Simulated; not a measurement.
LiO:

```
CELL_PARAMETERS angstrom
2.53812 0.00000 0.00000
0.00000 2.53812 0.00000
0.00000 0.00000 2.53812
ATOMIC_POSITIONS crystal
O 0.00000 0.00000 0.00000
Li 0.50000 0.50000 0.50000
```

The cell comes from a database or a generator and needn't be the stable form of this composition.

- Program: an electronic-structure code
- Task: relaxation of cell and atoms
- Functional: PBE
- Potentials or basis: built-in PAW
- Cutoff: 420 eV (not typed: the program's choice for these potentials)
- k mesh: 10 × 10 × 10
- Occupations: fermi-dirac, width 0.05 eV
- Spin: no spin polarisation

At the start: volume 8.18 Å³/atom.

Task: Where does the relaxation end?

Result: It ends after 7 steps and the volume is 7.74 Å³/atom (-5.3 %); space group Pm-3m (No. 221, to 0.05 Å).

The path:
```
step  energy change (eV)  largest force (eV/Å)  volume (Å³)
   1              0.0000                0.0000        16.35
   2             -0.0092                0.0000        16.00
   3             -0.0151                0.0000        15.52
   4             -0.0150                0.0000        15.55
   5             -0.0123                0.0000        15.55
   6             -0.0127                0.0000        15.48
   7             -0.0124                0.0000        15.48
```

Final structure:
```
O Li
1.0
     2.49227    0.00000    0.00000
     0.00000    2.49227    0.00000
     0.00000    0.00000    2.49227
O Li
1 1
Direct
  0.00000 0.00000 0.00000
  0.50000 0.50000 0.50000
```

Caveat: the plane-wave basis is chosen anew once the cell has moved, so the energies of steps on either side of that aren't comparable; the pressure holds a Pulay correction of +0.7 GPa for the finite cutoff; an odd number of electrons without spin polarisation forces a metal; a magnetic or distorted state may lie lower.

The PBE cell relaxation behind this (2 atoms in its input) needed 3 s on 2 threads of Arm Neoverse V1, with a peak memory of 0.27 GiB. Launch command: `dft run input.yaml --threads 2 --pin off --max-ram 5632MiB --backend cpu --events-out ev --progress --plain --runs-dir out`. The host was shared, so the time is rough. The program was a development build.
